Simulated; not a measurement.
Wanted: the native input for a run.

* Task: relaxation of cell and atoms
* Functional: PBE
* Potentials or basis: built-in PAW
* Cutoff: 420 eV (not typed: the program's choice for these potentials)
* k mesh: 7 × 7 × 7
* Occupations: fermi-dirac, width 0.05 eV
* Spin: collinear spin, ferromagnetic start
* Starting moments: [3.0, 0.0, 0.0] μB
* Target pressure: 10 GPa
* Target pressure (GPa): 10

CrB2:

```xyz
3
Lattice="2.9700 0.0000 0.0000 -1.4850 2.5721 0.0000 0.0000 0.0000 3.0700" Properties=species:S:1:pos:R:3 pbc="T T T"
Cr    0.0000    0.0000    0.0000
B     1.4850    0.8574    1.5350
B     0.0000    1.7147    1.5350
```

One way to write it, as run:

input.yaml

```yaml
crystal:
  lattice:
    - [2.97, 0.0, 0.0]
    - [-1.485, 2.5720954492, 0.0]
    - [0.0, 0.0, 3.07]
  atoms:
    - { symbol: Cr, position: [0.0, 0.0, 0.0], spin: 3.0 }
    - { symbol: B, position: [0.6666666667, 0.3333333333, 0.5] }
    - { symbol: B, position: [0.3333333333, 0.6666666667, 0.5] }
hamiltonian:
  xc: pbe
  pseudopotentials: { kind: paw }
magnetization:
  spin_polarized: true
kpoints:
  mp_grid: { grid: [7, 7, 7] }
scf:
  occupations: { method: fermi_dirac, width: 0.05 }
output:
  forces: true
  stress: true
  eigenvalues: true
relax:
  f_tol: 0.01
  max_steps: 40
  cell: { stress_tol: 0.05, p_target: 10.0 }
```

Potentials or basis: built-in PAW.

The run is started by

```console
$ dft run input.yaml --threads 2 --pin off --max-ram 5632MiB --backend cpu --events-out ev --progress --plain --runs-dir out
```

It gave:

* Relaxed volume: 7.39 Å³/atom
* Relaxed cell: a = 2.932 Å, b = 2.932 Å, c = 2.978 Å, α = 90.00°, β = 90.00°, γ = 120.00°
* Space group after relaxing (to 0.05 Å): P6/mmm (No. 191)
* Energy change on relaxing (the enthalpy is what falls): +7.8 meV/atom
* Ionic steps: 8
* Pressure after relaxing: 10.0 GPa
* Band gap on the k mesh: none (metal or under the smearing width)
* Net moment: 0.97 μB per cell
* Absolute moment: 1.00 μB per cell
* Site moments: Cr +0.89; B -0.00 μB

Caveat: the plane-wave basis is chosen anew once the cell has moved, so the energies of steps on either side of that aren't comparable; a cell with one magnetic atom can't hold antiferromagnetic order, which such compounds often take.

Run time: 16 s on 2 threads of Intel(R) Xeon(R) Processor @ 2.70GHz, with other jobs on the host, peak memory 0.34 GiB.
